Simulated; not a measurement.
## Ta₄N₅: enthalpy against pressure

Ta₄N₅, I4/m, a = 6.892 Å, c = 4.287 Å. The structure is a Materials Project entry; whether it is the stable form wasn't checked. The program: PBE, PAW, 420 eV, Γ-centred 10×10×10 mesh on 9 atoms, Gaussian smearing 0.10 eV; no spin polarisation. Cell and atoms are relaxed at each pressure, and no other structure is tried, so the rows at high pressure may lie past a change of phase. y is the enthalpy over the state at zero pressure; there V0 = 11.313 Å³/atom. The pressures are the targets, met within 0.04 GPa.

| P (GPa) | y (eV/atom) |
| --- | --- |
| -1.0 | -0.0707 |
| 0.0 | 0.0000 |
| 1.0 | 0.0705 |
| 4.0 | ? |
| 12.0 | 0.8309 |
| 25.0 | 1.6984 |

**Question.** Fit y = c1 P + c2 P² + c3 P³ to the other rows, say what c1 and c2 mean, and predict the missing value.

**Answer.** Least squares on the rows shown. y = 0.070597 P − 0.00011896 P² + 5.0063×10⁻⁷ P³. Since dH/dP = V, c1 is V0: 0.070597 eV/GPa × 160.2 = 11.310 Å³ against 11.313; c2 = −V0/(2B0) gives B0 = 297 GPa, where a Birch–Murnaghan fit to the volumes of the same runs (not shown) gives 294 GPa. At P = 4.0 the fit asked for gives 0.2805 eV/atom. The run gave 0.2805 eV/atom, the same to the digits shown.

The cell has an odd number of electrons and ran without spin polarisation, so a magnetic or disproportionated state may lie lower. Spin–orbit coupling is left out, which can shift energies with elements as heavy as these.

Cost: 6 runs of about 26 core-minutes in all, on Intel Xeon Platinum 8259CL (Skylake/Cascade Lake) (shared hosts).